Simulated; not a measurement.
Clean, relaxed (001) surface of C, space group Fmmm (No. 69) (top face towards +c; atoms held fixed, by place in the list: 1, 2):

```yaml
crystal:
  lattice:
    - [2.46563, 0.00000, 0.00000]
    - [-1.23281, 2.13417, 0.00000]
    - [0.00000, 0.00000, 23.78427]
  atoms:
    - { symbol: C, position: [0.66670, 0.33340, 0.35738] }
    - { symbol: C, position: [0.33330, 0.66660, 0.35738] }
    - { symbol: C, position: [0.16670, 0.33340, 0.50000] }
    - { symbol: C, position: [0.83330, 0.66660, 0.50000] }
    - { symbol: C, position: [0.66670, 0.33340, 0.64262] }
    - { symbol: C, position: [0.33330, 0.66660, 0.64262] }
```

Level of theory: DFT PBE+D3(BJ), scalar-relativistic, plane waves, PAW. Plane waves to 420 eV, a k mesh through Γ of 12×12×1 on the computed 6-atom cell and Gaussian smearing (0.05 eV); no spin polarisation. The cell repeats along c with a dipole correction in the vacuum.

With the adsorbate the run is spin-polarised, so any moments that the slab's own atoms take up count into E_ads.

O (atom) is adsorbed on the top face, one adsorbate per 5.3 Å², and relaxed from 2 starting sites (fractions of a and b). The adsorption energy is E(slab + adsorbate) − E(slab) − E(free adsorbate, spin-polarised where open-shell). Heights count from the highest slab atom after relaxation. Δφ is the top face's. Δp counts per cell along +c. Bonded neighbours lie within 1.25 times the sum of covalent radii (1.35 for H) and, on that scale, within 12 % of the closest. With the adsorbate the cell is lengthened along c to keep the vacuum.

```csv
start,ends at,E_ads (eV),height (Å),shortest contact,Δφ (eV),Δp (e·Å)
"top (C) at (0.33, 0.67)","(0.39, 0.77), 1 bonded neighbour (C)",-0.79,1.42,O–C 1.42 Å,+3.60,-0.105
"hollow (C-C) at (0.00, 0.00), 1.0 Å under the top layer","(0.00, 0.00), 0 bonded neighbours, largest slab move 2.6 Å",-0.79,-3.07,O–C 2.99 Å,+1.16,-0.032
```

Among the sites tried, the lowest end comes from the top (C) at (0.33, 0.67) start; the hollow (C-C) at (0.00, 0.00), 1.0 Å under the top layer start ended within 0.02 eV of it, though not always at the same place; other sites may lie lower.

Each end is the local minimum or symmetric point that its start leads to. Where slab atoms move by over 1 Å the face has restacked or been rebuilt, which that row's energy includes. The slab is only 6.8 Å thick, so the energies aren't converged with thickness.

The ends differ in their magnetic moment (1.3, 1.9 μB a cell), so part of the order can come from the spin state that each run reached.

Semilocal functionals without U can misjudge the magnetic state of such a slab.

The reference crystal is a form of C, which isn't its usual structure.

Wall time of the runs, where recorded: PBE+D3(BJ) cell relaxation (2 atoms), 34 s; PBE+D3(BJ) single point, 5.9 min; PBE+D3(BJ) relaxation (3 runs, 6 to 7 atoms), 22 s to 12 min each. They ran on one thread of Arm Neoverse V2 or Intel Xeon Platinum 8259CL (Skylake/Cascade Lake), where recorded. Launch command of the longest: `dft run input.yaml --threads 1 --pin off --max-ram 2560MiB --backend cpu --events-out ev --progress --plain --runs-dir out`. This isn't a like-for-like benchmark. Some hosts were shared with other jobs. The program was a development build.
